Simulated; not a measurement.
**How settings move the results for PaO**

```yaml
crystal:
  lattice:
    - [0.00000, 2.46130, 2.46130]
    - [2.46130, 0.00000, 2.46130]
    - [2.46130, 2.46130, 0.00000]
  atoms:
    - { symbol: Pa, position: [0.50000, 0.50000, 0.50000] }
    - { symbol: O, position: [0.00000, 0.00000, 0.00000] }
```

Atom numbers follow the list: Pa1, O2.

The conventional cell has a = 4.923 Å, b = 4.923 Å, c = 4.923 Å, α = 90.00°, β = 90.00°, γ = 90.00°. Pa (atom 1) has 6 O at 2.46 Å as nearest neighbours. O (atom 2) has 6 Pa at 2.46 Å as nearest neighbours.

The cell is COD entry 1537781, as deposited and not checked against the literature; nothing was relaxed.

Where the f shell is localised, expect the real compound to differ from this run without U.

No spin–orbit coupling, which matters for the heavy atoms here.

Theory: DFT, PBE, PAW with the program's default frozen-core files, scalar-relativistic.

Settings: a Γ-centred 11×11×11 k mesh, Fermi–Dirac smearing of 0.01 eV, cutoff 420 eV, no spin polarisation. One setting is then changed at a time.

| k mesh | free energy less the base's (meV/atom) | P (GPa) |
| --- | --- | --- |
| 11×11×11 (base) | 0.0 | 1.35 |
| 3×3×3 | ? | 6.33 |
| 6×6×6 | 4.7 | 0.71 |
| 8×8×8 | 3.1 | 1.16 |
| 15×15×15 | 1.6 | ? |

**Question.** Fill in "P (GPa)" for the row "15×15×15".

**Answer.** 1.42.

**Question.** Fill in "free energy less the base's (meV/atom)" for the row "3×3×3".

**Answer.** 59.9.

Timing: 5 timed runs behind this (inputs of 2 atoms) took 3 to 20 s of wall time each (median 3.8 s), on one thread (processor not recorded). The program was a development build.
